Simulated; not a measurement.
## A sublattice moved along a line in CsBr

The calculation used DFT LDA, scalar-relativistic, plane waves, PAW. Cutoff 420 eV, Γ-centred 6×6×6 k-points, Gaussian smearing of 0.05 eV. Spin–orbit coupling is left out, which matters for the heavy elements here. No spin polarisation. Energies are free energies at this smearing, counted from the undisturbed cell; pressure is positive in compression.

Zero of the scan (relaxed at this level):

```
Cs Br
1.0
     4.13902    0.00000    0.00000
     0.00000    4.13902    0.00000
     0.00000    0.00000    4.13902
Cs Br
1 1
Cartesian
  0.0000 0.0000 0.0000
  2.0695 2.0695 2.0695
```

Every Cs atom is moved by x along the Cartesian unit vector (0.000, 1.000, 0.000); the cell and all other atoms stay fixed.

```tsv
x (Å)	ΔE (meV/cell)	force along x on the moved atoms (eV/Å)	pressure (GPa)	gap on the mesh (eV)
-0.5000	157.6	0.64	1.7	4.47
-0.2500	38.6	0.31	0.4	4.52
0.0000	0.0	0.00	0.0	4.53
0.0625	2.4	-0.08	0.0	4.53
0.1250	9.6	-0.15	0.1	4.52
0.1875	?	?	0.2	4.52
0.3125	60.6	-0.39	0.7	4.51
0.3750	?	-0.47	?	4.50
0.4375	120.0	-0.56	1.3	4.49
```

By symmetry 0.5000 repeats -0.5000, -0.3750 repeats 0.3750, 0.2500 repeats -0.2500, -0.1250 repeats 0.1250 in energy; the slope of the energy along the path changes sign there.

Problem. Give the withheld values.

Solution. ΔE (meV/cell) at x (Å) = 0.1875: 21.6; force along x on the moved atoms (eV/Å) at x (Å) = 0.1875: -0.23; ΔE (meV/cell) at x (Å) = 0.3750: 87.7; pressure (GPa) at x (Å) = 0.3750: 1.0.

Cost: 9 of the runs behind this (LDA single point; inputs of 2 atoms) took 2.4 to 5.3 s of wall time each (median 5.1 s), on one thread (processor not recorded). The program was a development build.
